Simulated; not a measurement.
# CaNi3 (R-3m): notebook, part 2 of 2

Earlier steps stand in the parts before.

### 3 Relaxation of cell and atoms, PBE+D4, collinear spin, ferromagnetic start

The input, input.yaml:

```yaml
crystal:
  lattice:
    - [2.4885700697, 1.4367765996, 7.997061]
    - [-2.4885700697, 1.4367765996, 7.997061]
    - [0.0, -2.8735531992, 7.997061]
  atoms:
    - { symbol: Ni, position: [0.5, 0.5, 0.5], spin: 1.0 }
    - { symbol: Ni, position: [0.33253333, 0.33253333, 0.33253333], spin: 1.0 }
    - { symbol: Ni, position: [0.66746667, 0.66746667, 0.66746667], spin: 1.0 }
    - { symbol: Ni, position: [0.5801995, 0.082655, 0.5801995], spin: 1.0 }
    - { symbol: Ni, position: [0.5801995, 0.5801995, 0.082655], spin: 1.0 }
    - { symbol: Ni, position: [0.082655, 0.5801995, 0.5801995], spin: 1.0 }
    - { symbol: Ni, position: [0.4198005, 0.917345, 0.4198005], spin: 1.0 }
    - { symbol: Ni, position: [0.4198005, 0.4198005, 0.917345], spin: 1.0 }
    - { symbol: Ni, position: [0.917345, 0.4198005, 0.4198005], spin: 1.0 }
    - { symbol: Ca, position: [0.0, 0.0, 0.0] }
    - { symbol: Ca, position: [0.14030533, 0.14030533, 0.14030533] }
    - { symbol: Ca, position: [0.85969467, 0.85969467, 0.85969467] }
hamiltonian:
  xc: pbe
  pseudopotentials: { kind: paw }
  dispersion: d4
magnetization:
  spin_polarized: true
kpoints:
  mp_grid: { grid: [6, 6, 6] }
scf:
  occupations: { method: fermi_dirac, width: 0.05 }
output:
  forces: true
  stress: true
relax:
  f_tol: 0.01
  max_steps: 40
  cell: { stress_tol: 0.05 }
```

Potentials or basis: built-in PAW.

On the command line:

```
dft run input.yaml --threads 4 --pin off --max-ram 11264MiB --backend cpu --events-out ev --progress --plain --runs-dir out
```

Standard output:

```text
Warning: RAYON_NUM_THREADS=4 ignored (pool sized by the plan → 4); use --threads N
basis.fft_grid_basis auto: the FFT boxes are laid along the combinations [[1, 0, -1], [0, 1, -1], [0, 0, 1]] of the cell's own vectors, 4.977, 4.977 and 8.498 Å long. The dense box has 36×36×60 points. Along the cell's own vectors, as sized, it would have 60×60×60, 2.78 times as many. Of the 12 symmetry operations that the crystal satisfies within crystal.symmetry.tolerance (time reversal apart; of a slab, those that keep its plane) the dense box along the cell's own vectors carries 12, and the one as laid loses 8 of those. basis.fft_grid_basis: typed keeps the cell's own vectors: state it where this run's energies or levels are differenced outside the engine with another run's, or held beside a run that keeps those vectors.
Engine: dft, x86_64-unknown-linux-gnu
Pseudopotentials: kind: paw
Pseudopotential: Ni, paw, valence charge 18, recommended cutoff 420 eV (normal), Ni.paw
Pseudopotential: Ca, paw, valence charge 10, recommended cutoff 420 eV (normal), Ca.paw
Functional definition: PBE
  parameter kappa = 0.804
  parameter beta = 0.06672455060314922
  exchange = pbe_x(kappa = kappa, mu = beta*pi^2/3)
  correlation = pbe_c(beta = beta)
Crystal: 12 atoms, lattice volume = 171.562 Å³
Basis set: ecut = 420 eV, 3333 PW (Γ), FFT grids on a1−a3, a2−a3, a3, exchange–correlation on 72×72×120 points (8 copies of the dense FFT grid, shifted against one another)
Bands: 121, of which v1, the nominal top of the filled ones, is band 96 counted from 1 (95 counted from 0)
Symmetry: 12 space group operations
Space group: R-3m (ITA 166), of the structure as read, at distance tolerance 5.6e-5 Å
Magnetic group: BNS 166.97 (UNI 1327), of the structure as read, at distance tolerance 5.6e-5 Å
k-points: 32 of 216
Non-local potential: Ni, projectors of the file, l = 0: 3, l = 1: 2, l = 2: 3, l = 3: 1
Non-local potential: Ca, projectors of the file, l = 0: 3, l = 1: 2, l = 2: 2
PAW form: soft (Blöchl's): semilocal exchange-correlation on the pseudo side does not see the compensation charge
PAW one-centre angular grid: Ni, 590 points (default); XC on 64 Gauss nodes
[... 150 lines left out ...]
  atom   5  Ni     0.00000000     0.00026891    -0.00036834
  atom   6  Ni    -0.00023289    -0.00013446    -0.00036834
  atom   7  Ni    -0.00023289     0.00013446     0.00036834
  atom   8  Ni     0.00000000    -0.00026891     0.00036834
  atom   9  Ni     0.00023289     0.00013446     0.00036834
  atom  10  Ca     0.00000000     0.00000000     0.00000000
  atom  11  Ca     0.00000000    -0.00000000     0.00022632
  atom  12  Ca     0.00000000     0.00000000    -0.00022632
  max |Σ_I F_I| component: 6.34e-18 eV/Å
--- Stress (GPa, compression-positive) ---
        0.000012      -0.000000      -0.000000
       -0.000000       0.000012       0.000000
        0.000000       0.000000       0.002522
  P = ⅓ Tr σ = 0.0008 GPa (0.008 kbar)
--- Relaxed structure (5 steps of the walk, 5 accepted, 1 SCFs on fresh bases) ---
  F+E_penalty+E_count = -58013.87149606 eV   max|allowed force component| = 3.683e-4 eV/Å   (the final SCF, on the basis selected at the relaxed cell)
  cell:  # Å, volume = 170.2642 Å³
    - [2.474128326596127, 1.4284386553699526, 8.029493807271527]
    - [-2.474128326596127, 1.4284386553699526, 8.029493807271527]
    - [-1.5303518746643892e-33, -2.8568773107399053, 8.029493807271527]
  atoms:
    - { symbol: Ni, position: [0.49999999999999994, 0.49999999999999994, 0.49999999999999994] }
    - { symbol: Ni, position: [0.33245864685636417, 0.33245864685636417, 0.33245864685636417] }
    - { symbol: Ni, position: [0.667541353143636, 0.667541353143636, 0.667541353143636] }
    - { symbol: Ni, position: [0.5803207335950904, 0.0823576801027352, 0.5803207335950904] }
    - { symbol: Ni, position: [0.5803207335950904, 0.5803207335950904, 0.08235768010273531] }
    - { symbol: Ni, position: [0.0823576801027352, 0.5803207335950904, 0.5803207335950904] }
    - { symbol: Ni, position: [0.4196792664049096, 0.9176423198972647, 0.4196792664049096] }
    - { symbol: Ni, position: [0.4196792664049095, 0.4196792664049095, 0.9176423198972645] }
    - { symbol: Ni, position: [0.9176423198972647, 0.4196792664049096, 0.4196792664049096] }
    - { symbol: Ca, position: [-1.3634874501731055e-20, -6.3736619570857064e-21, -1.2755440834507514e-20] }
    - { symbol: Ca, position: [0.14034121862032353, 0.14034121862032353, 0.14034121862032353] }
    - { symbol: Ca, position: [0.8596587813796762, 0.8596587813796762, 0.8596587813796762] }
```

Run time: 4.3 min. Hardware: 4 threads of Intel Xeon at 2.50GHz (Skylake/Cascade Lake), shared host; peak memory 1.5 GiB.

Results:

| Property | Result |
| --- | --- |
| Free energy | -58013.8715 eV |
| Relaxed volume | 14.19 Å³/atom |
| Relaxed cell | a = 8.523 Å, b = 8.523 Å, c = 8.523 Å, α = 33.75°, β = 33.75°, γ = 33.75° |
| Space group after relaxing (to 0.05 Å) | R-3m (No. 166) |
| Energy gained by relaxing | 0.7 meV/atom |
| Ionic steps | 6 |
| Pressure after relaxing | 0.0 GPa |
| Net moment | 2.31 μB per cell |
| Absolute moment | 3.13 μB per cell |
| Site moments | Ni +0.18, +0.36, +0.30; Ca -0.02, -0.03 μB |

Step by step:
```csv
step,energy change (eV),largest force (eV/Å),volume (Å³)
1,0.0000,0.0317,171.56
2,-0.0068,0.0388,170.55
3,-0.0080,0.0286,170.13
4,-0.0081,0.0083,170.38
5,-0.0082,0.0005,170.26
6,-0.0080,0.0005,170.26
```

Final structure:
```
Ni Ca
1.0
     2.47413    1.42844    8.02949
    -2.47413    1.42844    8.02949
     0.00000   -2.85688    8.02949
Ni Ca
9 3
Direct
  0.50000 0.50000 0.50000
  0.33246 0.33246 0.33246
  0.66754 0.66754 0.66754
  0.58032 0.08236 0.58032
  0.58032 0.58032 0.08236
  0.08236 0.58032 0.58032
  0.41968 0.91764 0.41968
  0.41968 0.41968 0.91764
  0.91764 0.41968 0.41968
  0.00000 0.00000 0.00000
  0.14034 0.14034 0.14034
  0.85966 0.85966 0.85966
```

Caveat: the plane-wave basis is chosen anew once the cell has moved, so the energies of steps on either side of that aren't comparable.
